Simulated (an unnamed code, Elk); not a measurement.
## Volume dependence in Si by APW+lo

```
Si
1.0
     0.00000    2.71547    2.71547
     2.71547    0.00000    2.71547
     2.71547    2.71547    0.00000
Si
2
Direct
  0.50000 0.50000 0.50000
  0.75000 0.75000 0.75000
```

Atoms are numbered in the order listed.

Structure: COD 9011998, as refined from experiment and not relaxed.

Theory: DFT, PBE, all-electron APW+lo, Dirac cores, scalar-relativistic bands (Elk 11.2.3 with local patches).

Numerical set-up: a Γ-centred 9×9×9 k mesh, Fermi–Dirac smearing of 0.0272 eV, R·Kmax = 8 on the mean sphere radius, lmax = 10, no spin polarisation; local orbitals for empty d or f shells were added to the species files; the unnamed code's LAPW agrees with Elk's plain run of this crystal within 0.15 eV in the gap (where the two part, Elk's levels and gaps are left out).

Sphere radii are held at Si 2.04 bohr in all runs.

```
             run  gap on the k mesh (eV)  sphere charge Si1 (e)
V/V(cell) = 0.94                       ?                 11.938
V/V(cell) = 0.96                       ?                 11.917
V/V(cell) = 0.98                    0.55                 11.898
V/V(cell) = 0.99                    0.57                 11.888
   V/V(cell) = 1                    0.59                 11.879
V/V(cell) = 1.01                    0.60                 11.870
V/V(cell) = 1.02                    0.62                 11.862
V/V(cell) = 1.04                    0.66                 11.845
V/V(cell) = 1.06                    0.69                 11.830
```

Task: Fill in "gap on the k mesh (eV)" for the row "V/V(cell) = 0.96".

Result: 0.51.

Task: Give the missing entry: row "V/V(cell) = 0.94", column "gap on the k mesh (eV)".

Result: 0.46.

Wall times with 2 atoms in the input: unnamed code, 7 s, on one thread of Arm Neoverse N1 or Arm Neoverse V1 (where recorded). Some hosts were shared, so the times are rough. The unnamed code was a development build.
